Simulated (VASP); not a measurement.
Crystal: InRh.

```
CELL_PARAMETERS angstrom
3.19600 0.00000 0.00000
0.00000 3.19600 0.00000
0.00000 0.00000 3.19600
ATOMIC_POSITIONS crystal
In 0.50000 0.50000 0.50000
Rh 0.00000 0.00000 0.00000
```

Program: VASP 6.6.1. Alike in all runs: no spin polarisation; cell as given; k mesh 8 × 8 × 8; cutoff (eV) 520.

Order these runs on this cell by their pressure, lowest first.
A. level LDA; potentials or basis VASP PAW LDA potentials, release 54 (In_d, Rh_pv); smearing gaussian 0.1 eV
B. level optPBE-vdW; potentials or basis VASP PAW PBE potentials, release 64 (In_d, Rh_pv); smearing methfessel-paxton 0.2 eV
C. level vdW-DF2; potentials or basis VASP PAW PBE potentials, release 64 (In_d, Rh_pv); smearing fermi-dirac 0.02 eV

A (-5.2 GPa), B (7.9 GPa), C (20.3 GPa).

Caveats: the PAW data sets were made with another functional, which shifts forces and pressure a little (some runs); so large a pressure means that the cell lies far from this level's equilibrium, or that cutoff or potentials fall short (some runs); the potentials were made for another functional, which shifts forces and pressure (some runs).

Runs at the PBE level aren't shown here.

Cost: 3 timed runs behind this (inputs of 2 atoms) took 12 to 20 s of wall time each, on one MPI rank of Intel Xeon 6975P-C (Granite Rapids). For example: LDA single point, 12 s; optPBE-vdW single point, 18 s. Each time covers all that its run computed. The hosts were shared with other jobs.
